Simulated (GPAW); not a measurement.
# TiNi (P4/mmm) in GPAW: further runs

One crystal, TiNi, is run at these levels: PBEsol; tasks: single point.

Program: GPAW 26.7.0. These are calculated values, not measurements. Logs are shortened: lines on timing, memory, paths and dates and some standing lists are left out, and cuts for length are marked. The log counts tension as positive stress, the text compression.

## 1. The crystal as given

It takes space group P4/mmm (No. 123, tetragonal). Conventional cell: a = 2.736 Å, b = 2.736 Å, c = 3.581 Å, α = 90.00°, β = 90.00°, γ = 90.00°. Around Ni (site symmetry 4/mmm) lie 8 Ti at 2.64 Å and 4 Ni at 2.74 Å. Around Ti (site symmetry 4/mmm) lie 8 Ni at 2.64 Å and 4 Ti at 2.74 Å.

The cell comes from a database or a generator and needn't be the stable form of this composition.

## 2. Single point, PBEsol

Input file run.py:

```python
from ase import Atoms
from ase.dft.bandgap import bandgap
from ase.io import write
from ase.units import GPa
from gpaw import GPAW, PW, setup_paths

setup_paths.insert(0, '.')

atoms = Atoms(['Ni', 'Ti'],
              cell=[[2.735803, 0.0, 0.0],
                    [0.0, 2.735803, 0.0],
                    [0.0, 0.0, 3.58141]],
              scaled_positions=[[0.0, 0.0, 0.0],
                                [0.5, 0.5, 0.5]],
              pbc=True)

calc = GPAW(mode=PW(600),
            xc='PBEsol',
            kpts={'size': (10, 10, 8), 'gamma': True},
            occupations={'name': 'fermi-dirac', 'width': 0.05},
            nbands=27,
            convergence={'density': 1e-05, 'energy': 1e-05},
            maxiter=150,
            txt='gpaw.txt')
atoms.calc = calc
energy = atoms.get_potential_energy()
forces = atoms.get_forces()
stress = atoms.get_stress()
calc.write('gs.gpw')
write('result.traj', atoms)
print(f'Energy: {energy:.6f} eV')
print('Forces (eV/A):')
print(forces.round(4))
print('Stress (GPa):', (stress / GPa).round(3))
print('Fermi level:', round(calc.get_fermi_level(), 4), 'eV')
print(f'Gap: {bandgap(calc)[0]:.4f} eV, direct: {bandgap(calc, direct=True)[0]:.4f} eV')
```

Potentials or basis: PAW data sets generated in the run's folder for this functional, pw.

On the command line:

```
> gpaw-setup -f PBEsol Ni Ti
> OMP_NUM_THREADS=1 python run.py
```

gpaw.txt:

```text
__  _  _
 | _ |_)|_||  |
 |__||  | ||/\| - 26.7.0

Input parameters:
  mode=PW(ecut=600.0),
  convergence={'density': 1e-05, 'energy': 1e-05},
  kpts=MonkhorstPack(size=(10, 10, 8), gamma=True),
  maxiter=150,
  nbands=27,
  occupations=Occupations(name='fermi-dirac', width=0.05),
  xc=XC(name='PBEsol')

Diagonalizing LCAO Hamiltonian
Converting LCAO to pw mode
   .------.
  /|      |
 * |      |
 | |  Ti  |
 | .------.
 |/      /
 Ni-----*

Atoms  # Å, Bohr magnetons
|   | symbol |        x |        y |        z |    initial magnetic moments |
|---|--------|----------|----------|----------|-----------------------------|
| 0 |     Ni | 0.000000 | 0.000000 | 0.000000 | ( 0.0000,  0.0000,  0.0000) |
| 1 |     Ti | 1.367902 | 1.367902 | 1.790705 | ( 0.0000,  0.0000,  0.0000) |

Unit cell  # Å
| periodic |        x |        y |        z |  lengths |    angles |
|----------|----------|----------|----------|----------|-----------|
|      yes | 2.735803 | 0.000000 | 0.000000 | 2.735803 | 90.000000 |
|      yes | 0.000000 | 2.735803 | 0.000000 | 2.735803 | 90.000000 |
|      yes | 0.000000 | 0.000000 | 3.581410 | 3.581410 | 90.000000 |

Number of symmetries: 16
Symmetry operations  # r_c * U_cc + t_c -> r_c
|    | kind |            matrix            |
|----|------|------------------------------|
|  0 |  E   |  1, 0, 0,  0, 1, 0,  0, 0, 1 |
|  1 |  σ   |  1, 0, 0,  0, 1, 0,  0, 0,-1 |
|  2 |  σ   |  1, 0, 0,  0,-1, 0,  0, 0, 1 |
|  3 |  C2  |  1, 0, 0,  0,-1, 0,  0, 0,-1 |
|  4 |  σ   |  0, 1, 0,  1, 0, 0,  0, 0, 1 |
|  5 |  C2  |  0, 1, 0,  1, 0, 0,  0, 0,-1 |
|  6 |  C4  |  0, 1, 0, -1, 0, 0,  0, 0, 1 |
|  7 |  S4  |  0, 1, 0, -1, 0, 0,  0, 0,-1 |
|  8 |  C4  |  0,-1, 0,  1, 0, 0,  0, 0, 1 |
|  9 |  S4  |  0,-1, 0,  1, 0, 0,  0, 0,-1 |
| 10 |  σ   |  0,-1, 0, -1, 0, 0,  0, 0, 1 |
| 11 |  C2  |  0,-1, 0, -1, 0, 0,  0, 0,-1 |
| 12 |  σ   | -1, 0, 0,  0, 1, 0,  0, 0, 1 |
| 13 |  C2  | -1, 0, 0,  0, 1, 0,  0, 0,-1 |
| 14 |  C2  | -1, 0, 0,  0,-1, 0,  0, 0, 1 |
| 15 |  i   | -1, 0, 0,  0,-1, 0,  0, 0,-1 |

BZ-sampling:
  Number of BZ points: 800
  Number of IBZ points: 105

  Monkhorst-Pack size: [10, 10, 8]
  Monkhorst-Pack shift: [0.05, 0.05, 0.0625]

K-points  # in reciprocal-cell coordinates
|     |                                coordinates |     weight |
|-----|--------------------------------------------|------------|
|   0 | (  0.00000000,   0.00000000,   0.00000000) | 0.00125000 |
|   1 | (  0.00000000,   0.00000000,   0.12500000) | 0.00250000 |
|   2 | (  0.00000000,   0.00000000,   0.25000000) | 0.00250000 |
|   3 | (  0.00000000,   0.00000000,   0.37500000) | 0.00250000 |
|   4 | (  0.00000000,   0.00000000,   0.50000000) | 0.00125000 |
|   5 | (  0.10000000,   0.00000000,   0.00000000) | 0.00500000 |
|   6 | (  0.10000000,   0.00000000,   0.12500000) | 0.01000000 |
|   7 | (  0.10000000,   0.00000000,   0.25000000) | 0.01000000 |
|   8 | (  0.10000000,   0.00000000,   0.37500000) | 0.01000000 |
|   9 | (  0.10000000,   0.00000000,   0.50000000) | 0.00500000 |
| ... |                                            |            |
| 104 | (  0.50000000,   0.50000000,   0.50000000) | 0.00125000 |

Plane wave coefficients: 926
Cutoff: 600.0 eV

Spin-components: 1 (collinear spins)
Bands:           27
Projectors:      12
Spin-degeneracy: 2
Datatype:        complex128

Parallelization:
  kpt:    1
  domain: 1
  band:   1

Density:
  Valence electrons: 28.0
  Components: 1
  Grid points: [16 16 21]
  Charge: 0.0  # |e|

Potential:
  Grid points: [16 16 21]

species:
  Ni:
    name:    Nickel
    Z:       28.0
    valence: 16
    core:    12
    charge:  0.0  # [|e|]
    compensation charges:
      type: gauss
      rc: 0.36  # [Å]
      lmax: 2
    cutoffs:
      filter: 2.14  # [Å]
      core: 1.98  # [Å]
    projectors
    | kind |    occ | energy [eV] | rcut [Å] |
    |------|--------|-------------|----------|
    |   4s |  2.000 |      -5.661 |    1.164 |
    |   3p |  6.000 |     -71.261 |    1.207 |
    |   4p |  0.000 |      -1.193 |    1.207 |
    |   3d |  8.000 |      -8.901 |    1.138 |
    |    s |        |      21.550 |    1.164 |
    |    d |        |      18.310 |    1.138 |

    Using partial waves for Ni as LCAO basis

  Ti:
    name:    Titanium
    Z:       22.0
    valence: 12
    core:    10
    charge:  0.0  # [|e|]
    compensation charges:
      type: gauss
      rc: 0.38  # [Å]
      lmax: 2
    cutoffs:
      filter: 2.23  # [Å]
      core: 1.02  # [Å]
    projectors
    | kind |    occ | energy [eV] | rcut [Å] |
    |------|--------|-------------|----------|
    |   3s |  2.000 |     -62.441 |    1.270 |
    |   4s |  2.000 |      -4.477 |    1.270 |
    |   3p |  6.000 |     -38.776 |    1.058 |
    |   4p |  0.000 |      -1.449 |    1.058 |
    |   3d |  2.000 |      -4.275 |    1.058 |
    |    d |        |      22.937 |    1.058 |

    Using partial waves for Ti as LCAO basis

Reference energy: -64530.336478  # eV

eigensolver:
[... 26 lines left out ...]
convergence criteria:
- Maximum integral of absolute [dens]ity change: 1e-05 electrons / valence electron
- Maximum [total energy] change in last 3 cyles: 1e-05 eV / valence electron
- Maximum integral of absolute [eigenst]ate change: 4e-08 eV^2 / valence electron
maximum number of iterations: 150

SCF iterations
|iter     | |      energy | eigst |  dens |
|---------|-|-------------|-------|-------|
|iter:   1| |  -16.636908 | +0.06 |       |
|iter:   2| |  -16.113826 | -2.37 | -1.20 |
|iter:   3| |  -15.857357 | -2.69 | -1.38 |
|iter:   4| |  -15.877048 | -2.76 | -1.62 |
|iter:   5| |  -15.811870 | -3.32 | -1.62 |
|iter:   6| |  -15.830757 | -3.30 | -2.04 |
|iter:   7| |  -15.833783 | -3.84 | -2.31 |
|iter:   8| |  -15.834125 | -4.77 | -2.99 |
|iter:   9| |  -15.834044 | -6.10 | -3.30 |
|iter:  10| |  -15.834056c| -7.54c| -4.03 |
|iter:  11| |  -15.834052c| -8.53c| -4.43 |
|iter:  12| |  -15.834052c| -8.14c| -5.33c|

Converged in 12 steps
Energy contributions relative to reference atoms: (reference = -64530.336478)

Energy contributions:
  Kinetic:           6.708504
  Coulomb:          -5.696046
  Zero:              0.142023
  External:          0.000000
  Xc:              -16.978214
  Entropy:          -0.020639
  Spinorbit:         0.000000
  ----------------------------
  Free energy:     -15.844372
  Extrapolated:    -15.834052

dipole moment: (-5.647333, -5.647333, -7.392862)  # |e|*Ang

Fermi level: 8.947
Eigenvalues  # (at kpt = [0.000, 0.000, 0.000])
| band index |      eig [eV] | occ [0-2] |
|------------|---------------|-----------|
|          0 |       -54.711 |     2.000 |
|        ... |               |           |
|          6 |       -23.668 |     2.000 |
|          7 |         1.309 |     2.000 |
|          8 |         5.055 |     2.000 |
|          9 |         5.549 |     2.000 |
|         10 |         7.128 |     2.000 |
|         11 |         7.128 |     2.000 |
[... 8 lines left out ...]
|         20 |        20.972 |     0.000 |
|         21 |        20.972 |     0.000 |
|        ... |               |           |
|         26 |        31.962 |     0.000 |

No gap
No difference between direct/indirect transitions

Forces  # eV/Ang
|       x |       y |       z |
|---------|---------|---------|
| 0.00000 | 0.00000 | 0.00000 |  # Ni   0
| 0.00000 | 0.00000 | 0.00000 |  # Ti   1

Stress tensor  # eV/Ang^3
|        x |        y |        z |
|----------|----------|----------|
| 0.032317 | 0.000000 | 0.000000 |
| 0.000000 | 0.032317 | 0.000000 |
| 0.000000 | 0.000000 | 0.046157 |

# Writing to gs.gpw (mode='')
```

Run time: 64 s. Hardware: 1 thread of Intel Xeon Platinum 8259CL at 2.50GHz (Skylake/Cascade Lake), shared host; peak memory 0.19 GiB.

Results:

```
Free energy            : -15.8444 eV
Pressure               : -5.9 GPa
Band gap on the k mesh : none (metal or under the smearing width)
```

Caveat: the stock nickel data set gives pressures a few GPa off other programs.

## 3. Single point, PBEsol, collinear spin, ferromagnetic start

Changes to run.py since step 2:

```diff
@@ -15,2 +15,3 @@
               pbc=True)
+atoms.set_initial_magnetic_moments([1.0, 1.0])
 
@@ -34,2 +35,3 @@
 print('Stress (GPa):', (stress / GPa).round(3))
+print('Moments:', calc.get_magnetic_moments().round(3))
 print('Fermi level:', round(calc.get_fermi_level(), 4), 'eV')
```

Potentials or basis: PAW data sets generated in the run's folder for this functional, pw.

On the command line:

```
> gpaw-setup -f PBEsol Ni Ti
> OMP_NUM_THREADS=1 python run.py
```

It took 2.7 min on 1 thread of Intel Xeon Platinum 8259CL at 2.50GHz (Skylake/Cascade Lake), shared host; peak memory 0.24 GiB.

It converged, with:

```
Free energy            : -15.8444 eV
Pressure               : -5.9 GPa
Band gap on the k mesh : none (metal or under the smearing width)
Net moment             : 0.00 μB per cell
```

Stress tensor (GPa, compression positive):
```
-5.18  0.00  0.00
 0.00 -5.18  0.00
 0.00  0.00 -7.40
```

Levels at points of the mesh, in eV from the Fermi level:
Spin up:
```csv
k point,band 12,band 13,band 14,band 15,band 16,band 17
"(0.00, 0.00, 0.00)",-1.82,-1.16,-0.27,0.70,2.97,2.97
"(0.00, 0.00, 0.50)",-1.58,-1.58,-1.10,-1.04,1.79,1.95
"(0.50, 0.00, 0.00)",-1.66,-1.44,-0.75,-0.38,0.44,1.57
"(0.50, 0.00, 0.50)",-1.87,-0.22,-0.04,0.22,0.58,2.34
"(0.50, 0.50, 0.00)",-0.70,0.14,2.13,2.13,2.22,2.22
"(0.50, 0.50, 0.50)",-1.47,-1.47,-1.43,-0.69,2.76,4.36
```
Spin down:
| k point | band 12 | band 13 | band 14 | band 15 | band 16 | band 17 |
| --- | --- | --- | --- | --- | --- | --- |
| (0.00, 0.00, 0.00) | -1.82 | -1.16 | -0.27 | 0.70 | 2.97 | 2.97 |
| (0.00, 0.00, 0.50) | -1.58 | -1.58 | -1.10 | -1.04 | 1.79 | 1.95 |
| (0.50, 0.00, 0.00) | -1.66 | -1.44 | -0.75 | -0.38 | 0.44 | 1.57 |
| (0.50, 0.00, 0.50) | -1.87 | -0.22 | -0.04 | 0.22 | 0.58 | 2.34 |
| (0.50, 0.50, 0.00) | -0.70 | 0.14 | 2.13 | 2.13 | 2.22 | 2.22 |
| (0.50, 0.50, 0.50) | -1.47 | -1.47 | -1.43 | -0.69 | 2.76 | 4.36 |

Caveat: the stock nickel data set gives pressures a few GPa off other programs.

## 4. Single point, PBEsol, collinear spin, antiferromagnetic start

Changes to run.py since step 3:

```diff
@@ -15,3 +15,3 @@
               pbc=True)
-atoms.set_initial_magnetic_moments([1.0, 1.0])
+atoms.set_initial_magnetic_moments([1.0, -1.0])
```

On the command line:

```
> gpaw-setup -f PBEsol Ni Ti
> OMP_NUM_THREADS=1 python run.py
```

Run time: 2.6 min. Hardware: 1 thread of Intel Xeon Platinum 8259CL at 2.50GHz (Skylake/Cascade Lake), shared host; peak memory 0.24 GiB.

The run converged. Its results:

* Free energy: -15.8444 eV
* Pressure: -5.9 GPa
* Band gap on the k mesh: none (metal or under the smearing width)
* Net moment: 0.00 μB per cell

Stress tensor (GPa, compression positive):
```
-5.18  0.00  0.00
 0.00 -5.18  0.00
 0.00  0.00 -7.40
```

Levels at points of the mesh, in eV from the Fermi level:
Spin up:
```csv
k point,band 11,band 12,band 13,band 14,band 15,band 16,band 17,band 18
"(0.00, 0.00, 0.00)",-1.82,-1.82,-1.16,-0.27,0.70,2.97,2.97,3.40
"(0.00, 0.00, 0.50)",-1.62,-1.58,-1.58,-1.10,-1.04,1.79,1.95,1.95
"(0.50, 0.00, 0.00)",-2.41,-1.66,-1.44,-0.75,-0.38,0.44,1.57,2.67
"(0.50, 0.00, 0.50)",-1.89,-1.87,-0.22,-0.04,0.22,0.58,2.34,3.00
"(0.50, 0.50, 0.00)",-3.26,-0.70,0.14,2.13,2.13,2.22,2.22,2.45
"(0.50, 0.50, 0.50)",-2.52,-1.47,-1.47,-1.43,-0.69,2.76,4.36,7.03
```
Spin down:
```csv
k point,band 11,band 12,band 13,band 14,band 15,band 16,band 17,band 18
"(0.00, 0.00, 0.00)",-1.82,-1.82,-1.16,-0.27,0.70,2.97,2.97,3.40
"(0.00, 0.00, 0.50)",-1.62,-1.58,-1.58,-1.10,-1.04,1.79,1.95,1.95
"(0.50, 0.00, 0.00)",-2.41,-1.66,-1.44,-0.75,-0.38,0.44,1.57,2.67
"(0.50, 0.00, 0.50)",-1.89,-1.87,-0.22,-0.04,0.22,0.58,2.34,3.00
"(0.50, 0.50, 0.00)",-3.26,-0.70,0.14,2.13,2.13,2.22,2.22,2.45
"(0.50, 0.50, 0.50)",-2.52,-1.47,-1.47,-1.43,-0.69,2.76,4.36,7.03
```

Caveat: the stock nickel data set gives pressures a few GPa off other programs.

## 5. Single point, PBEsol, collinear spin, ferromagnetic start

Changes to run.py since step 4:

```diff
@@ -15,3 +15,3 @@
               pbc=True)
-atoms.set_initial_magnetic_moments([1.0, -1.0])
+atoms.set_initial_magnetic_moments([2.5, 2.5])
```

On the command line:

```
> gpaw-setup -f PBEsol Ni Ti
> OMP_NUM_THREADS=1 python run.py
```

Run time: 3 min. Hardware: 1 thread of Intel Xeon Platinum 8259CL at 2.50GHz (Skylake/Cascade Lake), shared host; peak memory 0.24 GiB.

Results (log left out):

| Quantity | Value |
| --- | --- |
| Free energy | -15.8444 eV |
| Pressure | -5.9 GPa |
| Band gap on the k mesh | none (metal or under the smearing width) |
| Net moment | 0.00 μB per cell |

Stress tensor (GPa, compression positive):
```
-5.18  0.00  0.00
 0.00 -5.18  0.00
 0.00  0.00 -7.40
```

Levels at points of the mesh, in eV from the Fermi level:
Spin up:
```tsv
k point	band 10	band 11	band 12	band 13	band 14	band 15	band 16	band 17	band 18	band 19
(0.00, 0.00, 0.00)	-3.40	-1.82	-1.82	-1.16	-0.27	0.70	2.97	2.97	3.40	3.80
(0.00, 0.00, 0.50)	-2.82	-1.62	-1.58	-1.58	-1.10	-1.04	1.79	1.95	1.95	3.30
(0.50, 0.00, 0.00)	-2.50	-2.41	-1.66	-1.44	-0.75	-0.38	0.44	1.57	2.67	5.25
(0.50, 0.00, 0.50)	-1.97	-1.89	-1.87	-0.22	-0.04	0.22	0.58	2.34	3.00	3.14
(0.50, 0.50, 0.00)	-3.26	-3.26	-0.70	0.14	2.13	2.13	2.22	2.22	2.45	4.36
(0.50, 0.50, 0.50)	-2.52	-2.52	-1.47	-1.47	-1.43	-0.69	2.76	4.36	7.03	8.45
```
Spin down:
```csv
k point,band 11,band 12,band 13,band 14,band 15,band 16,band 17,band 18
"(0.00, 0.00, 0.00)",-1.82,-1.82,-1.16,-0.27,0.70,2.97,2.97,3.40
"(0.00, 0.00, 0.50)",-1.62,-1.58,-1.58,-1.10,-1.04,1.79,1.95,1.95
"(0.50, 0.00, 0.00)",-2.41,-1.66,-1.44,-0.75,-0.38,0.44,1.57,2.67
"(0.50, 0.00, 0.50)",-1.89,-1.87,-0.22,-0.04,0.22,0.58,2.34,3.00
"(0.50, 0.50, 0.00)",-3.26,-0.70,0.14,2.13,2.13,2.22,2.22,2.45
"(0.50, 0.50, 0.50)",-2.52,-1.47,-1.47,-1.43,-0.69,2.76,4.36,7.03
```

Caveat: the starting moments collapsed, and a magnetic state may lie lower; the stock nickel data set gives pressures a few GPa off other programs.

[end of part 1 of 2]
